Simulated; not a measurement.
A run of the program is set up as follows.

The input input.yaml:

```yaml
crystal:
  lattice:
    - [3.48, 0.0, 0.0]
    - [-1.74, 3.0137684052, 0.0]
    - [0.0, 0.0, 5.59]
  atoms:
    - { symbol: Pb, position: [0.6666666667, 0.3333333333, 0.75] }
    - { symbol: Pb, position: [0.3333333333, 0.6666666667, 0.25] }
kpoints:
  mp_grid: { grid: [9, 9, 5] }
scf:
  occupations: { method: fermi_dirac, width: 0.05 }
hamiltonian:
  xc: pbesol
  pseudopotentials: { kind: all_electron, lapw: { basis_error: 0.001 } }
output:
  forces: true
  stress: true
relax:
  f_tol: 0.02
  max_steps: 60
  cell: { p_target: 30 }
```

Potentials or basis: all-electron LAPW, scalar-relativistic.

Launch:

```console
$ dft run input.yaml --threads 1 --pin off --max-ram 3072MiB --backend cpu --events-out ev --progress --plain --runs-dir out
```

**Question.** Predict the space group after relaxing (to 0.05 Å).

**Answer.** P6_3/mmc (No. 194).

**Question.** Estimate the relaxed cell.

**Answer.** a = 3.124 Å, b = 3.124 Å, c = 5.228 Å, α = 90.00°, β = 90.00°, γ = 120.00°.

**Question.** Estimate the relaxed volume.

**Answer.** 22.10 Å³/atom.

Final structure:
```xyz
2
Lattice="3.1242 0.0000 0.0000 -1.5621 2.7056 0.0000 0.0000 0.0000 5.2281" Properties=species:S:1:pos:R:3 pbc="T T T"
Pb    1.5621    0.9019    3.9211
Pb    0.0000    1.8037    1.3070
```

Caveat: the volume moved by over 15 %. The run has no spin-orbit coupling, so splittings on Pb are missing.

Timing: the PBEsol cell relaxation behind this (2 atoms in its input) took 51 s (wall time) on one thread of Arm Neoverse V2, with a peak memory of 0.32 GiB. The host was shared with other jobs. The program was a development build.
